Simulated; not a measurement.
What hybrid functionals make of As2Ru

```yaml
crystal:
  lattice:
    - [5.43653, 0.00000, 0.00000]
    - [0.00000, 6.18035, 0.00000]
    - [0.00000, 0.00000, 2.96526]
  atoms:
    - { symbol: As, position: [0.16977, 0.36520, 0.00000] }
    - { symbol: As, position: [0.83023, 0.63480, 0.00000] }
    - { symbol: As, position: [0.66977, 0.13480, 0.50000] }
    - { symbol: As, position: [0.33023, 0.86520, 0.50000] }
    - { symbol: Ru, position: [0.00000, 0.00000, 0.00000] }
    - { symbol: Ru, position: [0.50000, 0.50000, 0.50000] }
```

All runs: unnamed code, plane waves and PAW, scalar-relativistic (no spin–orbit coupling), 2×2×4 k-mesh, Gaussian smearing of 0.05 eV, no spin polarisation. Semilocal reference PBE: gap 0.47 eV, pressure 5.4 GPa. The hybrids carry no U.

Problem. What gap and pressure does PBE0-type hybrid with an exact-exchange fraction taken as 1/ε∞ give at this geometry?

Solution. Gap 0.66 eV, pressure 4.1 GPa.

Problem. And the other functionals?

Solution. 
```tsv
functional	gap	pressure (GPa)	stress xx / yy / zz (GPa)	cutoff (eV)	core-seconds
HSE06-type hybrid with a screening parameter of 0.6 Å⁻¹	0.61 eV	1.6	0.2 / 2.0 / 2.6	420	79
PBE0-type hybrid with an exact-exchange fraction taken as 1/ε∞	0.66 eV	4.1	3.4 / 4.1 / 4.9	420	280
r2SCANh	1.09 eV	0.2	-1.8 / 0.4 / 2.0	500	110
HISS	1.30 eV	-3.0	-6.0 / -1.5 / -1.6	420	100
PBE0-type hybrid with an exact-exchange fraction of 0.2	1.42 eV	0.1	-1.5 / 0.7 / 1.1	420	81
```

In the PBE0 form the gap grows almost linearly with the exact-exchange fraction, by 0.48 eV for each tenth. The dielectric-dependent PBE0 form takes the fraction 0.045 = 1/ε∞, that is ε∞ = 22.5. On shared hosts the hybrid runs at the reference's cutoff took roughly 14 to 49 times the core time of the semilocal one on the same mesh, with some more bands.

Caveats: core times come from shared hosts and scatter; gaps are read on a coarse mesh; stress loosely converged.

Hardware used for the timed runs behind this: 4 threads of Arm Neoverse V1. The machines were shared, and the program was a development build.
